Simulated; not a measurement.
Co3W (P6_3/mmc)

Level of theory: DFT PBEsol, scalar-relativistic, plane waves, PAW.

Cutoff 420 eV; k points 12×12×10 on the computed 8-atom cell (Γ-centred); Gaussian smearing, width 0.10 eV; collinear spin from starting moments 0.35 0.35 0.35 0.35 0.35 0.35 0 0 μB.

The structure is relaxed at this level of theory with its symmetry kept. Whether it is the stable form of this composition wasn't checked.

```cif
data_structure
_symmetry_space_group_name_H-M 'P6_3/mmc'
_symmetry_Int_Tables_number 194
_cell_length_a 5.0457
_cell_length_b 5.0457
_cell_length_c 4.0451
_cell_angle_alpha 90.000
_cell_angle_beta 90.000
_cell_angle_gamma 120.000
_cell_volume 89.19
loop_
_atom_site_label
_atom_site_type_symbol
_atom_site_symmetry_multiplicity
_atom_site_Wyckoff_symbol
_atom_site_fract_x
_atom_site_fract_y
_atom_site_fract_z
_atom_site_occupancy
Co1 Co 6 h 0.83824 0.67648 0.25000 1
W1 W 2 c 0.33333 0.66667 0.25000 1
```

| Quantity | Value |
| --- | --- |
| Space group | P6_3/mmc (No. 194) |
| Volume per atom | 11.15 Å³ |
| Formation energy from the elements' standard states (uncorrected) | -0.136 eV/atom |
| Kohn–Sham band gap | none (metal) |
| Density of states at the Fermi level | 6.10 states/eV per cell |
| Löwdin character within 0.5 eV of the Fermi level | Co 3d 85 %, W 5d 9 % |
| Bulk modulus | 306 GPa |
| Its pressure derivative | 4.5 |
| Bader charges (e) | Co (6 in the cell) -0.25, W (2 in the cell) 0.74 |
| Total moment | 1.53 μB per cell |
| Site moments (μB; atoms counted from 1 over the whole cell) | Co (atom 1) 0.32, Co (atom 2) 0.32, Co (atom 3) 0.32, Co (atom 4) 0.32, Co (atom 5) 0.32, Co (atom 6) 0.32, W (atom 7) -0.10, W (atom 8) -0.10 |

Spin-orbit coupling is left out, which matters for the bands of heavy elements.

Only this magnetic start was tried.

Run times: 11 of the runs behind this took 3.8 s to 2.4 min of wall time each (median 1.8 min), on 1 to 2 threads of AMD EPYC 9R45 (Zen 5) or Intel Xeon 6975P-C (Granite Rapids), where recorded. Of these: PBEsol fixed-volume relaxation (7 runs), 81 s to 2.1 min each on 2 threads; PBEsol cell relaxation, 2.4 min on 2 threads. Launch command of the longest: `dft run input.yaml --threads 2 --pin off --max-ram 5120MiB --backend cpu --events-out ev --progress --plain --runs-dir out`. This isn't a like-for-like benchmark. Some hosts were shared, and the program was a development build.
